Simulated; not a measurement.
A relaxed cell of AlPt is given with its symmetry left out. It was relaxed at this level from a Materials Project cell.

Method: DFT PBE, scalar-relativistic, plane waves, PAW. Cutoff 420 eV, Γ-centred mesh, Gaussian smearing, no spin polarisation.

```
Al Pt
1.0
     3.09020    0.00000    0.00000
     0.00000    3.09020    0.00000
     0.00000    0.00000    3.09020
Al Pt
1 1
Direct
  0.00000 0.00000 0.00000
  0.50000 0.50000 0.50000
```

Formation energies are uncorrected and refer to the elements' standard structures at the same level.

Question: Find its symmetry and describe it.

Answer: Pm-3m (No. 221), the caesium chloride type. Conventional cell: a = 3.090 Å. Al has 8 Pt at 2.68 Å and 6 Al at 3.09 Å; around Pt lie 8 Al at 2.68 Å and 6 Pt at 3.09 Å.

Question: What is its formation energy per atom?

Answer: −0.92 eV/atom.

Question: Is it a metal?

Answer: Yes, bands cross the Fermi level on the 18×18×18 mesh.

The last run used an 18×18×18 mesh for its 2-atom cell and Gaussian smearing of 0.10 eV. These runs have no spin–orbit coupling, which can matter for Pt. Symmetry constrained the relaxation, so the result can be a saddle point. Another cell of AlPt relaxed alike, in P2_13 (a Materials Project cell), lies 114 meV/atom lower, so this cell isn't the stable form at this level.

Wall-clock times, where recorded: PBE single point (2 atoms), 0.66 s; PBE cell relaxation (2 runs, 2 to 8 atoms), 17 to 70 s each. They ran on one thread of Intel Xeon Platinum 8375C (Ice Lake). The times give a sense of scale, and aren't a controlled comparison. The hosts were shared, and the program was a development build.
